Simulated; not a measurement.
BaLi4O3: O-17 NMR of the central transition

Cell: a computed structure from the Materials Project (it need not be an observed phase), atoms as given.

Space group Cmc2_1 (No. 36); a = 5.7987, b = 9.1950, c = 13.6912 Å.

```csv
site,Wyckoff,site symmetry,x,y,z
Ba1,4a,m..,0.5000,0.2288,0.6578
Ba3,4a,m..,0.5000,0.2733,0.3444
Li5,4a,m..,0.5000,0.4163,0.8232
Li7,4a,m..,0.5000,0.0487,0.8418
Li9,8b,1,0.3233,0.8876,0.5080
Li11,8b,1,0.1776,0.8773,0.9946
Li17,4a,m..,0.5000,0.9165,0.6791
Li19,4a,m..,0.5000,0.5498,0.6577
O21,8b,1,0.7529,0.9926,0.7505
O23,4a,m..,0.5000,0.5617,0.0102
O25,4a,m..,0.5000,0.7471,0.6025
O29,4a,m..,0.5000,0.0691,0.4917
O31,4a,m..,0.5000,0.2433,0.8977
```

One atom of each set is listed; the run and its k-mesh use a cell of 32 atoms with edges of 5.44, 5.44, 13.69 Å.

Method: Kohn–Sham DFT, PBE, plane waves and PAW, scalar-relativistic, 420 eV cutoff, Γ-centred 5×5×2 k-points, Fermi–Dirac smearing 0.02 eV.

O-17 has I = 5/2 and Q = -25.58 mb (Pyykkö 2018); at 28.2 T its Larmor frequency is ν₀ = 162.8 MHz. Only the quadrupole interaction is simulated: positions count from each site's isotropic chemical shift, and J coupling is left out, as are shift anisotropy and dipolar coupling, which fast spinning averages.

Task: What does the O-17 spectrum (fast magic-angle spinning) show for each site?

Result: 

```csv
site,first shell,C_Q (MHz),η,P_Q (MHz),δ_QIS (ppm),breadth (kHz)
O21,4 Li at 1.88–1.99 Å; also 4 Ba at 2.89–3.13 Å,2.17,0.10,2.17,-1.07,0.383
O23,5 Li at 1.93–2.27 Å,-0.674,0.03,0.674,-0.103,0.0362
O25,6 Li at 1.88–2.13 Å,-1.11,0.53,1.16,-0.306,0.116
O29,5 Li at 1.93–2.32 Å,-0.636,0.05,0.636,-0.0916,0.0325
O31,6 Li at 1.89–2.19 Å,-1.08,0.14,1.08,-0.264,0.0959
```

δ_QIS = −(ν_Q²/30ν₀²)[I(I+1) − 3/4](1 + η²/3) × 10⁶ ppm with ν_Q = 3|C_Q|/[2I(2I−1)]; it falls as 1/B₀² in ppm, and the breadth as 1/B₀ in kHz.

Hardware: 1 thread of Arm Neoverse V1 (aarch64; 8 cores open to the job, memory cap 2.5 GiB, no GPU), a shared host with a load of 0.7 a core. Wall time 2.9 min, CPU time 2.9 min, peak memory 0.91 GiB.
